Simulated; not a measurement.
**⁴³Ca NMR of the central transition in NaCaVO4**

Cell: a computed structure from the Materials Project (it need not be an observed phase), atoms as given.

Space group Cmcm (No. 63); a = 6.1130, b = 9.4997, c = 7.1110 Å.

| site | Wyckoff | site symmetry | x | y | z |
| --- | --- | --- | --- | --- | --- |
| Na | 4b | 2/m.. | 0.5000 | 0.0000 | 0.5000 |
| Ca | 4c | m2m | 0.5000 | 0.6728 | 0.7500 |
| V | 4c | m2m | 0.5000 | 0.3525 | 0.7500 |
| O7 | 8g | ..m | 0.2232 | 0.9678 | 0.7500 |
| O8 | 8f | m.. | 0.5000 | 0.2468 | 0.5509 |

One atom of each set is listed; the run and its k-mesh use a cell of 14 atoms with edges of 5.65, 5.65, 7.11 Å.

The numbers come from a DFT calculation (r2SCAN, plane waves and PAW, scalar-relativistic, 500 eV cutoff, Γ-centred 5×5×3 k-points, Fermi–Dirac smearing 0.02 eV).

⁴³Ca has I = 7/2 and Q = -40.80 mb (Pyykkö 2018); at 35.2 T its Larmor frequency is ν₀ = 101.0 MHz. Only the quadrupole interaction is simulated: positions count from each site's isotropic chemical shift, and J coupling is left out, as are shift anisotropy and dipolar coupling, which fast spinning averages.

Problem. Give C_Q, η, the quadrupolar product P_Q = |C_Q|(1 + η²/3)^½, the second-order isotropic shift and the breadth of the pattern (fast magic-angle spinning) for each Ca site.

Solution. 

```
site                             first shell  C_Q (MHz)     η  P_Q (MHz)  δ_QIS (ppm)  breadth (kHz)
  Ca  4 O at 2.27–2.38 Å; also 2 O at 3.27 Å       4.80  0.75       5.22        -6.83           1.58
```

δ_QIS = −(ν_Q²/30ν₀²)[I(I+1) − 3/4](1 + η²/3) × 10⁶ ppm with ν_Q = 3|C_Q|/[2I(2I−1)]; it falls as 1/B₀² in ppm, and the breadth as 1/B₀ in kHz.

At this cell the r2SCAN pressure is -6 GPa, so with r2SCAN the cell would shrink if it were relaxed. The entry's cell may itself be off. The largest force is 1.1 eV/Å, so the atoms aren't at the calculated equilibrium and relaxing them would move these values.

The run took 21 s of wall time (20 s of CPU time) and 1.1 GiB at its peak, on 1 thread of AMD EPYC 9R45 96-Core Processor (Zen 5) (x86_64; 32 cores open to the job, memory cap 2.5 GiB, no GPU), a shared host with a load of 0.5 a core.
